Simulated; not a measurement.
# RaF2 (Fm-3m): a series of runs, part 2 of 2

**4. Single point, r2SCAN, collinear spin, ferromagnetic start, 21.52 Å³/atom**

Input file input.yaml:

```yaml
crystal:
  lattice:
    - [0.0, 3.184, 3.184]
    - [3.184, 0.0, 3.184]
    - [3.184, 3.184, 0.0]
  atoms:
    - { symbol: Ra, position: [0.0, 0.0, 0.0], spin: 0.5 }
    - { symbol: F, position: [0.75, 0.75, 0.75] }
    - { symbol: F, position: [0.25, 0.25, 0.25] }
kpoints:
  mp_grid: { grid: [7, 7, 7] }
scf:
  occupations: { method: gaussian, width: 0.05 }
  lower_state_search: "off"
hamiltonian:
  xc: r2scan
  pseudopotentials: { kind: all_electron, lapw: { basis_error: 0.001 } }
magnetization:
  spin_polarized: true
output:
  forces: true
  stress: true
  eigenvalues: true
```

Started as:

```sh
$ dft run input.yaml --threads 2 --pin off --max-ram 6144MiB --backend cpu --events-out ev --progress --plain --runs-dir out
```

Wall time 11 s (2 threads of Intel Xeon 6975P-C (Granite Rapids), shared host); peak memory 0.6 GiB.

It converged, with:

| Item | Value |
| --- | --- |
| Free energy | -684808.9475 eV |
| Pressure | 0.6 GPa |
| Band gap on the k mesh | 6.68 eV, indirect (least direct gap 6.83 eV) |
| Net moment | 0.00 μB per cell |
| Absolute moment | 0.00 μB per cell |

Caveat: spin-orbit coupling is left out, which moves the levels of the heavy elements; an odd mesh through Γ misses points on the zone boundary, where band edges often lie; the starting moments weren't kept.

**5. Single point, r2SCAN, collinear spin, ferromagnetic start, 21.95 Å³/atom (volume scaled by 1.02)**

Edit input.yaml of step 4 so:

```diff
@@ -2,5 +2,5 @@
   lattice:
-    - [0.0, 3.184, 3.184]
-    - [3.184, 0.0, 3.184]
-    - [3.184, 3.184, 0.0]
+    - [0.0, 3.2050867072, 3.2050867072]
+    - [3.2050867072, 0.0, 3.2050867072]
+    - [3.2050867072, 3.2050867072, 0.0]
   atoms:
```

Started as:

```sh
$ dft run input.yaml --threads 2 --pin off --max-ram 6144MiB --backend cpu --events-out ev --progress --plain --runs-dir out
```

It took 11 s on 2 threads of Intel Xeon 6975P-C (Granite Rapids), shared host; peak memory 0.61 GiB.

It converged, with:

```yaml
Free_energy: -684808.9475 eV
Pressure: -0.5 GPa
Band_gap_on_the_k_mesh: 6.61 eV, indirect (least direct gap 6.74 eV)
Net_moment: 0.00 μB per cell
Absolute_moment: 0.00 μB per cell
```

Caveat: spin-orbit coupling is left out, which moves the levels of the heavy elements; an odd mesh through Γ misses points on the zone boundary, where band edges often lie; the starting moments weren't kept.

**6. Single point, r2SCAN, collinear spin, ferromagnetic start, 22.38 Å³/atom (volume scaled by 1.04)**

Edit input.yaml of step 5 so:

```diff
@@ -2,5 +2,5 @@
   lattice:
-    - [0.0, 3.2050867072, 3.2050867072]
-    - [3.2050867072, 0.0, 3.2050867072]
-    - [3.2050867072, 3.2050867072, 0.0]
+    - [0.0, 3.2258995418, 3.2258995418]
+    - [3.2258995418, 0.0, 3.2258995418]
+    - [3.2258995418, 3.2258995418, 0.0]
   atoms:
```

Potentials or basis: all-electron LAPW, scalar-relativistic.

Started as:

```sh
$ dft run input.yaml --threads 2 --pin off --max-ram 6144MiB --backend cpu --events-out ev --progress --plain --runs-dir out
```

Run time: 10 s. Hardware: 2 threads of Intel Xeon 6975P-C (Granite Rapids), shared host; peak memory 0.59 GiB.

It converged, with:

| Quantity | Value |
| --- | --- |
| Free energy | -684808.9391 eV |
| Pressure | -1.5 GPa |
| Band gap on the k mesh | 6.54 eV, indirect (least direct gap 6.66 eV) |
| Net moment | 0.00 μB per cell |
| Absolute moment | 0.00 μB per cell |

Caveat: spin-orbit coupling is left out, which moves the levels of the heavy elements; an odd mesh through Γ misses points on the zone boundary, where band edges often lie; the starting moments weren't kept.

**7. Single point, r2SCAN, collinear spin, ferromagnetic start, 22.81 Å³/atom (volume scaled by 1.06)**

Edit input.yaml of step 6 so:

```diff
@@ -2,5 +2,5 @@
   lattice:
-    - [0.0, 3.2258995418, 3.2258995418]
-    - [3.2258995418, 0.0, 3.2258995418]
-    - [3.2258995418, 3.2258995418, 0.0]
+    - [0.0, 3.2464472266, 3.2464472266]
+    - [3.2464472266, 0.0, 3.2464472266]
+    - [3.2464472266, 3.2464472266, 0.0]
   atoms:
```

Started as:

```sh
$ dft run input.yaml --threads 2 --pin off --max-ram 6144MiB --backend cpu --events-out ev --progress --plain --runs-dir out
```

It took 10 s on 2 threads of Intel Xeon 6975P-C (Granite Rapids), shared host; peak memory 0.6 GiB.

Results (log left out):

```yaml
Free_energy: -684808.9234 eV
Pressure: -2.4 GPa
Band_gap_on_the_k_mesh: 6.47 eV, indirect (least direct gap 6.58 eV)
Net_moment: 0.00 μB per cell
Absolute_moment: 0.00 μB per cell
```

Caveat: spin-orbit coupling is left out, which moves the levels of the heavy elements; an odd mesh through Γ misses points on the zone boundary, where band edges often lie; the starting moments weren't kept.

**8. Equation of state, r2SCAN, collinear spin, ferromagnetic start**

Potentials or basis: all-electron LAPW, scalar-relativistic.

This step only gathers the single runs of the series.

What came out:

```yaml
Equilibrium_volume: 21.73 Å³/atom
Bulk_modulus: 55 GPa
Pressure_derivative_of_the_bulk_modulus: 4.8
```

Energy against volume, from the lowest point:
```
volume (Å³/atom)  energy (meV/atom)
          20.659               9.72
          21.089               3.11
          21.519               0.01
          21.950               0.00
          22.380               2.79
          22.810               8.05
```

Caveat: spin-orbit coupling is left out, which moves the levels of the heavy elements; the starting moments weren't kept.

**9. Elastic constants, RPBE-LYP**

Input file input.yaml:

```yaml
crystal:
  lattice: { a: 6.368, b: 6.368, c: 6.368, alpha: 90.0, beta: 90.0, gamma: 90.0 }
  space_group: 225
  setting: { hermann_mauguin: Fm-3m }
  reduce_to_primitive: true
  atoms:
    - { symbol: Ra, position: [0.0, 0.0, 0.0] }
    - { symbol: F, position: [0.25, 0.25, 0.75] }
kpoints:
  mp_grid: { grid: [5, 5, 5] }
scf:
  occupations: { method: fermi_dirac, width: 0.05 }
hamiltonian:
  xc: { exchange: rpbe, correlation: lyp }
  pseudopotentials: { kind: all_electron, lapw: { basis_error: 0.0005 } }
output:
  forces: true
  stress: true
elastic:
  mode: relaxed_ion
  stencil: two_point
```

Potentials or basis: all-electron LAPW, scalar-relativistic.

Started as:

```sh
$ dft run input.yaml --threads 2 --pin off --max-ram 6144MiB --backend cpu --events-out ev --progress --plain --runs-dir out
```

What it wrote:

```text
Warning: RAYON_NUM_THREADS=2 ignored (pool sized by the plan → 2); use --threads N
crystal.space_group: 225 is read as Fm-3m: the typed cell holds Ra4F8 (Ra 4a, F 8c). Least distances (Å): Ra–Ra 4.503, Ra–F 2.757, F–F 3.184
crystal.space_group generates its sites in this order, which a site index counts, at these fractional coordinates of the primitive cell where crystal.reduce_to_primitive is true, and else of the cell that is read (crystal.supercell repeats the list replica by replica, and crystal.defects acts on that): 0: Ra [0.000000, 0.000000, 0.000000]; 1: F [0.750000, 0.750000, 0.750000]; 2: F [0.250000, 0.250000, 0.250000];
LAPW: plane waves up to 8.038 Å⁻¹, error target 5.0e-4 eV per atom; small_component_spin mean_spin; F in spheres of 1.221 Å, 7 of its electrons in bands, Dirac shells []; Ra in spheres of 1.453 Å, 42 of its electrons in bands, Dirac shells [] (how accurate: hamiltonian.pseudopotentials.lapw.basis_error, Limitations)
Engine: dft, x86_64-unknown-linux-gnu
Pseudopotentials: kind: all_electron
Pseudopotential: Ra, LAPW, valence charge 42, lapw/all_electron/scalar/gaussian/Ra, Koelling and Harmon's equation, gaussian nucleus
Pseudopotential: F, LAPW, valence charge 7, lapw/all_electron/scalar/gaussian/F, Koelling and Harmon's equation, gaussian nucleus
Functional definition: unnamed
  exchange = rpbe_x
  correlation = lyp_c
Crystal: 3 atoms, lattice volume = 64.558 Å³
Basis set: ecut = 246.16893016795234 eV, 537 PW (Γ), exchange–correlation at level 2
Bands: 34, of which v1, the nominal top of the filled ones, is band 28 counted from 1 (27 counted from 0)
Symmetry: 48 space group operations
[... 158 lines left out ...]
--- Elastic constants: 2 strain directions × 2 members + reference (group order 48) ---
  dense FFT box of the reference and of every strained cell: 24×24×24
  strains applied: 11, 23; error gains: componentwise 1.00 (the most a stress slope's error grows in a printed constant), spectral 1.73 (1 for all six strains in a standard setting)
  C = ∂σ_k/∂η_j (tension-positive GPa; Voigt order 11 22 33 23 13 12):
        92.963     55.112     55.112     -0.000      0.000     -0.000
        55.112     92.963     55.112     -0.000      0.000     -0.000
        55.112     55.112     92.963     -0.000      0.000     -0.000
         0.000     -0.000     -0.000     21.588      0.000     -0.000
         0.000     -0.000      0.000      0.000     21.588      0.000
         0.000      0.000      0.000      0.000     -0.000     21.588
  reference stress σ⁰ (GPa):     -6.229     -6.229     -6.229     -0.000     -0.000     -0.000
  no Pulay correction (none for the plane-wave cutoff is built on LAPW): the batch's stresses and constants are at fixed plane waves
  C* (energy form; C + prestress term) asymmetry max|C*_kj − C*_jk| = 1.421e-14 GPa — a small one proves nothing (zero by symmetry where the batch's group is 432, −43m or m−3m); a large one is finite-difference/SCF noise where every solve meets its electron count
  moduli (Voigt/Reuss/Hill, GPa): K = 67.73/67.73/67.73   G = 20.52/20.44/20.48   E = 55.82   ν = 0.363
  mechanically stable: yes (min eigenvalue of sym C = 21.59 GPa)
  where every solve meets its electron count the energy-path curvature estimates C_jj along a normal strain and C_jj − ¼(σ⁰_aa + σ⁰_bb) along a shear (ab), closely only under elastic.basis: deformed
  strain η (Voigt 11):  stress-route row diagonal C_11 = 92.96 GPa, energy-path curvature d²(F+E_count)/dδ²/Ω₀ = 92.96 GPa
         δ    σ_11 (GPa)             F (eV)   n_scf  n_hpsi   n_pw
    -2.000e-3      -6.4150     -684729.1168671       7   18666    572   relax 0 steps, max|allowed force component| 2.08e-17 eV/Å
     2.000e-3      -6.0432     -684729.1269064       8   20366    572   relax 0 steps, max|allowed force component| 2.43e-17 eV/Å
  strain η (Voigt 23):  stress-route row diagonal C_44 = 21.59 GPa, energy-path curvature d²(F+E_count)/dδ²/Ω₀ = 24.70 GPa
         δ    σ_23 (GPa)             F (eV)   n_scf  n_hpsi   n_pw
    -2.000e-3      -0.0432     -684729.1219418       3   11345    572   relax 3 steps, max|allowed force component| 2.61e-5 eV/Å
     2.000e-3       0.0432     -684729.1219418       3   11361    572   relax 2 steps, max|allowed force component| 7.51e-8 eV/Å
```

elastic_members.tsv:

```text
# convention: tension-positive GPa; Voigt order 11 22 33 23 13 12; engineering shear strains; stresses and constants hold the Pulay correction, whose part of sigma0, of c and of each member's stress the lines and columns named pulay_correction_..._gpa give (of c_energy it is that of c and, on the columns of strains 1 to 3, that of sigma0; of a layer's constants it is that of c in the plane, times a tenth of its plane spacing in ang); where a line pulay_correction_withheld stands none holds it
[... 11 lines left out ...]
3	2.0000000000e-3	-6.2287183121e0	-6.2286120272e0	-6.2286120272e0	4.3175938534e-2	-4.9414670097e-16	-1.1184972643e-15	-6.8472912194e5	-6.8472912194e5	3	11361	572	2	7.5059371501e-8	0.0000000000e0	nan	nan	nan	nan	nan	nan	nan	0.0000000000e0
```

Wall time 26 s (2 threads of Intel Xeon 6975P-C (Granite Rapids), shared host); peak memory 0.42 GiB.

Results:

```
Free energy                     : -684729.1220 eV
Pressure                        : 6.2 GPa
Band gap on the k mesh          : 6.22 eV, indirect (least direct gap 6.37 eV)
Elastic constants C11, C12, C44 : 93, 55, 22 GPa
Voigt bulk modulus              : 68 GPa
```

Elastic tensor in Voigt notation (GPa, in the Cartesian axes of the cell as first typed):
```
93 55 55  0  0  0
55 93 55  0  0  0
55 55 93  0  0  0
 0  0  0 22  0  0
 0  0  0  0 22  0
 0  0  0  0  0 22
```

Caveat: the cell is more than 3 GPa from zero pressure, which shifts response properties; spin-orbit coupling is left out, which moves the levels of the heavy elements; an odd mesh through Γ misses points on the zone boundary, where band edges often lie.
